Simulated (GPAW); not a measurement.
# WN2 (P-6m2) in GPAW: convergence with k mesh

Aim: find how far k mesh must go before the results for WN2 settle, at PBE. This setting moves, with any that are tied to it; all else stays.

Program: GPAW 26.7.0. These are calculated values, not measurements. Logs are shortened: lines on timing, memory, paths and dates and some standing lists are left out, and cuts for length are marked. The log counts tension as positive stress, the text compression.

### 1 The crystal as given

Symmetry: P-6m2, No. 187, hexagonal system. The conventional cell has a = 2.916 Å, b = 2.916 Å, c = 3.901 Å, α = 90.00°, β = 90.00°, γ = 120.00°. W (site symmetry -6m2) is surrounded by 6 N at 2.09 Å. N (site symmetry 3m) has 1 N at 1.42 Å as nearest neighbours.

The cell comes from a database or a generator and needn't be the stable form of this composition.

### 2 With k mesh 2 × 2 × 2

run.py

```python
from ase.dft.bandgap import bandgap
from ase.io import read, write
from ase.units import GPa
from gpaw import GPAW, PW

atoms = read('WN2.xyz')

calc = GPAW(mode=PW(800),
            xc='PBE',
            kpts={'size': (2, 2, 2), 'gamma': True},
            occupations={'name': 'fermi-dirac', 'width': 0.05},
            nbands=24,
            convergence={'density': 1e-05, 'energy': 1e-05},
            maxiter=100,
            txt='gpaw.txt')
atoms.calc = calc
energy = atoms.get_potential_energy()
forces = atoms.get_forces()
stress = atoms.get_stress()
calc.write('gs.gpw')
write('result.traj', atoms)
print(f'Energy: {energy:.6f} eV')
print('Forces (eV/A):')
print(forces.round(4))
print('Stress (GPa):', (stress / GPa).round(3))
print('Fermi level:', round(calc.get_fermi_level(), 4), 'eV')
print(f'Gap: {bandgap(calc)[0]:.4f} eV, direct: {bandgap(calc, direct=True)[0]:.4f} eV')
```

WN2.xyz

```xyz
3
Lattice="2.9164117219 0.0000000000 0.0000000000 -1.4582058609 2.5256866390 0.0000000000 0.0000000000 0.0000000000 3.9011087300" Properties=species:S:1:pos:R:3 pbc="T T T"
W      1.4582058611      0.8418955462      1.9505543650
N      0.0000000000      0.0000000000      0.7090302567
N      0.0000000000      0.0000000000      3.1920784733
```

Potentials or basis: GPAW PAW data sets (gpaw-data 1.2.1), pw.

Command:

```console
$ OMP_NUM_THREADS=1 python run.py
```

Wall time 5.1 s (1 thread of Arm Neoverse V1, shared host); peak memory 0.15 GiB.

What came out:

* Free energy: -28.9381 eV
* Pressure: 8.4 GPa
* Largest force: 0.425 eV/Å
* Band gap on the k mesh: 2.25 eV, indirect (least direct gap 2.43 eV)

### 3 With k mesh 3 × 3 × 2

Edit run.py of step 2 so:

```diff
@@ -9,3 +9,3 @@
             xc='PBE',
-            kpts={'size': (2, 2, 2), 'gamma': True},
+            kpts={'size': (3, 3, 2), 'gamma': True},
             occupations={'name': 'fermi-dirac', 'width': 0.05},
```

WN2.xyz is that of step 2.

Potentials or basis: GPAW PAW data sets (gpaw-data 1.2.1), pw.

Command:

```console
$ OMP_NUM_THREADS=1 python run.py
```

Wall time 6.2 s (1 thread of Arm Neoverse V1, shared host); peak memory 0.15 GiB.

Results:

* Free energy: -28.9685 eV
* Pressure: 5.0 GPa
* Largest force: 0.567 eV/Å
* Band gap on the k mesh: 1.22 eV, indirect (least direct gap 1.58 eV)

### 4 With k mesh 4 × 4 × 3

Edit run.py of step 3 so:

```diff
@@ -9,3 +9,3 @@
             xc='PBE',
-            kpts={'size': (3, 3, 2), 'gamma': True},
+            kpts={'size': (4, 4, 3), 'gamma': True},
             occupations={'name': 'fermi-dirac', 'width': 0.05},
```

WN2.xyz is that of step 3.

Command:

```console
$ OMP_NUM_THREADS=1 python run.py
```

Wall time 7.3 s (1 thread of Arm Neoverse V1, shared host); peak memory 0.15 GiB.

What came out:

```
Free energy            : -29.2466 eV
Pressure               : 2.0 GPa
Largest force          : 0.052 eV/Å
Band gap on the k mesh : 2.41 eV, indirect (least direct gap 2.45 eV)
```

### 5 With k mesh 5 × 5 × 4

Edit run.py of step 4 so:

```diff
@@ -9,3 +9,3 @@
             xc='PBE',
-            kpts={'size': (4, 4, 3), 'gamma': True},
+            kpts={'size': (5, 5, 4), 'gamma': True},
             occupations={'name': 'fermi-dirac', 'width': 0.05},
```

WN2.xyz is that of step 4.

Command:

```console
$ OMP_NUM_THREADS=1 python run.py
```

Run time: 11 s. Hardware: 1 thread of Arm Neoverse V1, shared host; peak memory 0.16 GiB.

The run converged. Its results:

```
Free energy            : -29.2662 eV
Pressure               : 2.4 GPa
Largest force          : 0.063 eV/Å
Band gap on the k mesh : 1.87 eV, indirect (least direct gap 2.23 eV)
```

### 6 With k mesh 7 × 7 × 4

Edit run.py of step 5 so:

```diff
@@ -9,3 +9,3 @@
             xc='PBE',
-            kpts={'size': (5, 5, 4), 'gamma': True},
+            kpts={'size': (7, 7, 4), 'gamma': True},
             occupations={'name': 'fermi-dirac', 'width': 0.05},
```

WN2.xyz is that of step 5.

Potentials or basis: GPAW PAW data sets (gpaw-data 1.2.1), pw.

Command:

```console
$ OMP_NUM_THREADS=1 python run.py
```

It took 16 s on 1 thread of Arm Neoverse V1, shared host; peak memory 0.16 GiB.

The run converged. Its results:

```yaml
Free_energy: -29.2605 eV
Pressure: 2.3 GPa
Largest_force: 0.056 eV/Å
Band_gap_on_the_k_mesh: 1.45 eV, direct
```

### 7 With k mesh 8 × 8 × 5

Edit run.py of step 6 so:

```diff
@@ -9,3 +9,3 @@
             xc='PBE',
-            kpts={'size': (7, 7, 4), 'gamma': True},
+            kpts={'size': (8, 8, 5), 'gamma': True},
             occupations={'name': 'fermi-dirac', 'width': 0.05},
```

WN2.xyz is that of step 6.

Command:

```console
$ OMP_NUM_THREADS=1 python run.py
```

It took 20 s on 1 thread of Arm Neoverse V1, shared host; peak memory 0.17 GiB.

The run converged. Its results:

- Free energy: -29.2616 eV
- Pressure: 2.3 GPa
- Largest force: 0.076 eV/Å
- Band gap on the k mesh: 1.68 eV, indirect (least direct gap 2.04 eV)

### 8 With k mesh 9 × 9 × 6

Edit run.py of step 7 so:

```diff
@@ -9,3 +9,3 @@
             xc='PBE',
-            kpts={'size': (8, 8, 5), 'gamma': True},
+            kpts={'size': (9, 9, 6), 'gamma': True},
             occupations={'name': 'fermi-dirac', 'width': 0.05},
```

WN2.xyz is that of step 7.

Command:

```console
$ OMP_NUM_THREADS=1 python run.py
```

Run time: 30 s. Hardware: 1 thread of Arm Neoverse V1, shared host; peak memory 0.18 GiB.

Results (log left out):

```yaml
Free_energy: -29.2618 eV
Pressure: 2.3 GPa
Largest_force: 0.074 eV/Å
Band_gap_on_the_k_mesh: 1.27 eV, indirect (least direct gap 1.58 eV)
```

### 9 With k mesh 11 × 11 × 8

Edit run.py of step 8 so:

```diff
@@ -9,3 +9,3 @@
             xc='PBE',
-            kpts={'size': (9, 9, 6), 'gamma': True},
+            kpts={'size': (11, 11, 8), 'gamma': True},
             occupations={'name': 'fermi-dirac', 'width': 0.05},
```

WN2.xyz is that of step 8.

Potentials or basis: GPAW PAW data sets (gpaw-data 1.2.1), pw.

Command:

```console
$ OMP_NUM_THREADS=1 python run.py
```

Wall time 48 s (1 thread of Arm Neoverse V1, shared host); peak memory 0.21 GiB.

It converged, with:

| Property | Result |
| --- | --- |
| Free energy | -29.2617 eV |
| Pressure | 2.3 GPa |
| Largest force | 0.075 eV/Å |
| Band gap on the k mesh | 1.24 eV, indirect (least direct gap 1.54 eV) |

### 10 With k mesh 14 × 14 × 9

Edit run.py of step 9 so:

```diff
@@ -9,3 +9,3 @@
             xc='PBE',
-            kpts={'size': (11, 11, 8), 'gamma': True},
+            kpts={'size': (14, 14, 9), 'gamma': True},
             occupations={'name': 'fermi-dirac', 'width': 0.05},
```

WN2.xyz is that of step 9.

Potentials or basis: GPAW PAW data sets (gpaw-data 1.2.1), pw.

Command:

```console
$ OMP_NUM_THREADS=1 python run.py
```

gpaw.txt:

```text
__  _  _
 | _ |_)|_||  |
 |__||  | ||/\| - 26.7.0

Input parameters:
  mode=PW(ecut=800.0),
  convergence={'density': 1e-05, 'energy': 1e-05},
  kpts=MonkhorstPack(size=(14, 14, 9), gamma=True),
  maxiter=100,
  nbands=24,
  occupations=Occupations(name='fermi-dirac', width=0.05),
  xc=XC(name='PBE')

Diagonalizing LCAO Hamiltonian
Converting LCAO to pw mode

       N
           W

       N

Atoms  # Å, Bohr magnetons
|   | symbol |        x |        y |        z |    initial magnetic moments |
|---|--------|----------|----------|----------|-----------------------------|
| 0 |      W | 1.458206 | 0.841896 | 1.950554 | ( 0.0000,  0.0000,  0.0000) |
| 1 |      N | 0.000000 | 0.000000 | 0.709030 | ( 0.0000,  0.0000,  0.0000) |
| 2 |      N | 0.000000 | 0.000000 | 3.192078 | ( 0.0000,  0.0000,  0.0000) |

Unit cell  # Å
| periodic |         x |        y |        z |  lengths |     angles |
|----------|-----------|----------|----------|----------|------------|
|      yes |  2.916412 | 0.000000 | 0.000000 | 2.916412 |  90.000000 |
|      yes | -1.458206 | 2.525687 | 0.000000 | 2.916412 |  90.000000 |
|      yes |  0.000000 | 0.000000 | 3.901109 | 3.901109 | 120.000000 |

Number of symmetries: 12
Symmetry operations  # r_c * U_cc + t_c -> r_c
|    | kind |            matrix            |
|----|------|------------------------------|
|  0 |  σ   |  1, 1, 0,  0,-1, 0,  0, 0, 1 |
|  1 |  C2  |  1, 1, 0,  0,-1, 0,  0, 0,-1 |
|  2 |  E   |  1, 0, 0,  0, 1, 0,  0, 0, 1 |
|  3 |  σ   |  1, 0, 0,  0, 1, 0,  0, 0,-1 |
|  4 |  C3  |  0, 1, 0, -1,-1, 0,  0, 0, 1 |
|  5 |  S3  |  0, 1, 0, -1,-1, 0,  0, 0,-1 |
|  6 |  σ   |  0,-1, 0, -1, 0, 0,  0, 0, 1 |
|  7 |  C2  |  0,-1, 0, -1, 0, 0,  0, 0,-1 |
|  8 |  σ   | -1, 0, 0,  1, 1, 0,  0, 0, 1 |
|  9 |  C2  | -1, 0, 0,  1, 1, 0,  0, 0,-1 |
| 10 |  C3  | -1,-1, 0,  1, 0, 0,  0, 0, 1 |
| 11 |  S3  | -1,-1, 0,  1, 0, 0,  0, 0,-1 |

BZ-sampling:
  Number of BZ points: 1764
  Number of IBZ points: 120

  Monkhorst-Pack size: [14, 14, 9]
[... 91 lines left out ...]
Reference energy: -441735.114664  # eV

eigensolver:
  PPCG
  Converge bands: occupied
  niter=2

density mixing:
  MSR1-Mixer
  Pratt-step length: 0.05
  Maximum mixing coefficient: 0.75
  Old densities: 10
  SVD Regularization: 0.005
  Good broyden scale: 1.0
  Trust region scale: 1.0
  Backstep threshold: 4.0
  History deletion threshold: 6.0
  Fourier metric: weight=20.0, sigma=0.015

occupation numbers:
  Fermi-Dirac:
    width: 0.0500  # eV

poisson solver:
  ecut: 6400.0  # eV

xc functional:
  name: PBE with 2 nearest neighbor stencil

convergence criteria:
[... 6 lines left out ...]
|iter     | |      energy | eigst |  dens |
|---------|-|-------------|-------|-------|
|iter:   1| |  -30.948468 | +0.04 |       |
|iter:   2| |  -30.423329 | -2.37 | -0.94 |
|iter:   3| |  -29.271895 | -1.62 | -1.00 |
|iter:   4| |  -29.262531 | -2.69 | -1.54 |
|iter:   5| |  -29.260984 | -3.34 | -1.80 |
|iter:   6| |  -29.261670 | -4.54 | -2.34 |
|iter:   7| |  -29.261678 | -5.97 | -3.27 |
|iter:   8| |  -29.261679c| -7.25 | -3.85 |
|iter:   9| |  -29.261680c| -8.40c| -4.40 |
|iter:  10| |  -29.261680c| -8.53c| -5.26c|

Converged in 10 steps
Energy contributions relative to reference atoms: (reference = -441735.114664)

Energy contributions:
  Kinetic:          25.331753
  Coulomb:         -27.478731
  Zero:              0.217732
  External:          0.000000
  Xc:              -27.332434
  Entropy:          -0.000000
  Spinorbit:         0.000000
  ----------------------------
  Free energy:     -29.261680
  Extrapolated:    -29.261680

dipole moment: (-3.666815, -14.595956, 0.000004)  # |e|*Ang

Fermi level: 13.246
Eigenvalues  # (at kpt = [0.000, 0.000, 0.000])
| band index |      eig [eV] | occ [0-2] |
|------------|---------------|-----------|
|          0 |       -61.837 |     2.000 |
|        ... |               |           |
|          4 |        -7.947 |     2.000 |
|          5 |         0.765 |     2.000 |
|          6 |         1.560 |     2.000 |
|          7 |         6.671 |     2.000 |
|          8 |         6.671 |     2.000 |
|          9 |        10.649 |     2.000 |
[... 8 lines left out ...]
|         18 |        27.015 |     0.000 |
|         19 |        27.438 |     0.000 |
|        ... |               |           |
|         23 |        37.479 |     0.000 |

Gap: 1.340 eV
Transition (v -> c):
  (s=0, k=64, n=11, [0.36, 0.36, 0.44]) -> (s=0, k=89, n=12, [0.43, 0.29, 0.44])
Direct/indirect transitions are different
Direct gap: 1.542 eV
Transition at: (s=0, k=89, n=11, [0.43, 0.29, 0.44])

Forces  # eV/Ang
|        x |        y |        z |
|----------|----------|----------|
|  0.00000 | -0.00000 |  0.00000 |  # W    0
| -0.00000 |  0.00000 | -0.07528 |  # N    1
| -0.00000 |  0.00000 |  0.07528 |  # N    2

Stress tensor  # eV/Ang^3
|         x |         y |         z |
|-----------|-----------|-----------|
| -0.012324 |  0.000000 |  0.000000 |
|  0.000000 | -0.012324 |  0.000000 |
|  0.000000 |  0.000000 | -0.019037 |

# Writing to gs.gpw (mode='')
```

stdout:

```text
Energy: -29.261680 eV
Forces (eV/A):
[[ 0.     -0.      0.    ]
 [-0.      0.     -0.0753]
 [-0.      0.      0.0753]]
Stress (GPa): [-1.974 -1.974 -3.05   0.     0.     0.   ]
Fermi level: 13.246 eV
Gap: 1.3395 eV, direct: 1.5422 eV
```

Wall time 71 s (1 thread of Arm Neoverse V1, shared host); peak memory 0.24 GiB.

Results:

- Free energy: -29.2617 eV
- Pressure: 2.3 GPa
- Largest force: 0.075 eV/Å
- Band gap on the k mesh: 1.34 eV, indirect (least direct gap 1.54 eV)

### 11 Summary

```
     k mesh  energy less the tightest run, at zero smearing (meV/atom)  pressure (GPa)  largest force (eV/Å)  gap on the mesh (eV)  SCF cycles  CPU time (s)  peak memory (GiB)
  2 × 2 × 2                                                     107.85            8.39                 0.425                 2.248          10           5.1               0.15
  3 × 3 × 2                                                      97.72            5.03                 0.567                 1.219          10           6.2               0.15
  4 × 4 × 3                                                       5.04            1.98                 0.052                 2.409          10           7.3               0.15
  5 × 5 × 4                                                      -1.50            2.37                 0.063                 1.866          10            11               0.16
  7 × 7 × 4                                                       0.38            2.35                 0.056                 1.445          10            16               0.16
  8 × 8 × 5                                                       0.02            2.33                 0.076                 1.678          10            20               0.17
  9 × 9 × 6                                                      -0.04            2.34                 0.074                 1.272          10            30               0.18
11 × 11 × 8                                                       0.00            2.33                 0.075                 1.239          10            48               0.21
14 × 14 × 9                                                       0.00            2.33                 0.075                 1.340          10            71               0.24
```

Against the tightest run, the energy stays within 1 meV/atom from 7 × 7 × 4 on; the pressure stays within 0.1 GPa from 5 × 5 × 4 on; the largest force stays within 0.005 eV/Å from 8 × 8 × 5 on. Not settled before the last step: the gap on the mesh (to 0.01 eV). Meshes of other sizes hit other points, so gaps and Fermi surfaces needn't settle smoothly. The tightest run that finished is the yardstick and may itself not be fully converged.

Caveats: spin-orbit coupling is left out, which moves the levels of the heavy elements; an odd mesh through Γ misses points on the zone boundary, where band edges often lie.
